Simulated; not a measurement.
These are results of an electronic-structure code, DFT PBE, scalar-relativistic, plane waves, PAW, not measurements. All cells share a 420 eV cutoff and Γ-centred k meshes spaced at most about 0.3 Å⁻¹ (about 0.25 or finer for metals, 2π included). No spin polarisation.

These are static total energies at zero pressure.

Question: Which of these relaxed structures of HfGa2 is the lowest in energy?
A.

```
CELL_PARAMETERS angstrom
4.38581 0.00000 0.00000
-2.19291 3.79822 0.00000
0.00000 0.00000 3.16138
ATOMIC_POSITIONS crystal
Hf 0.00000 0.00000 0.00000
Ga 0.33333 0.66667 0.50000
Ga 0.66667 0.33333 0.50000
```

B.

```
CELL_PARAMETERS angstrom
3.89569 0.00000 0.00000
0.00000 3.89569 0.00000
0.00000 0.00000 7.05570
ATOMIC_POSITIONS crystal
Hf 0.50000 0.00000 0.66720
Hf 0.00000 0.50000 0.33280
Ga 0.00000 0.00000 0.00000
Ga 0.50000 0.50000 0.00000
Ga 0.50000 0.00000 0.28444
Ga 0.00000 0.50000 0.71556
```

C.

```
CELL_PARAMETERS angstrom
0.00000 3.71604 3.71604
3.71604 0.00000 3.71604
3.71604 3.71604 0.00000
ATOMIC_POSITIONS crystal
Hf 0.00000 0.00000 0.00000
Hf 0.25000 0.25000 0.25000
Ga 0.62500 0.62500 0.62500
Ga 0.12500 0.62500 0.62500
Ga 0.62500 0.62500 0.12500
Ga 0.62500 0.12500 0.62500
```

D.

```
CELL_PARAMETERS angstrom
1.55881 0.89998 6.74603
-1.55881 0.89998 6.74603
0.00000 -1.79996 6.74603
ATOMIC_POSITIONS crystal
Hf 0.99978 0.99978 0.99978
Ga 0.78114 0.78114 0.78114
Ga 0.55237 0.55237 0.55237
```

Answer: C. The next of these, B, lies 28 meV/atom higher. Forms: C cubic Laves (C15) type, Fd-3m; B Cu2Sb type, P4/nmm; A P6/mmm; D R3m. Counting all near atoms (those within 1.25 times the shortest distance at each site; a plus sign parts nearer from farther groups; a slash parts the counts of unlike sites): C has Hf 16, Ga 6+6; B has Hf 9, Ga 9/12; A has Hf 14, Ga 3+8; D has Hf 12, Ga 12. All come from invented guesses. The lowest form computed isn't among them: it has Hf and Ga ordered on fcc sites, space group I4_1/amd (No. 141), 17.7 Å³/atom, is reached from a Materials Project cell and lies 112 meV/atom below the best shown.

For metals, differences of a few meV/atom aren't resolved. Spin–orbit coupling, which can matter for Hf, is left out. Cells relaxed within their symmetry can be saddle points. Some candidate types were left out of the draw beforehand, so a known form may be missing.
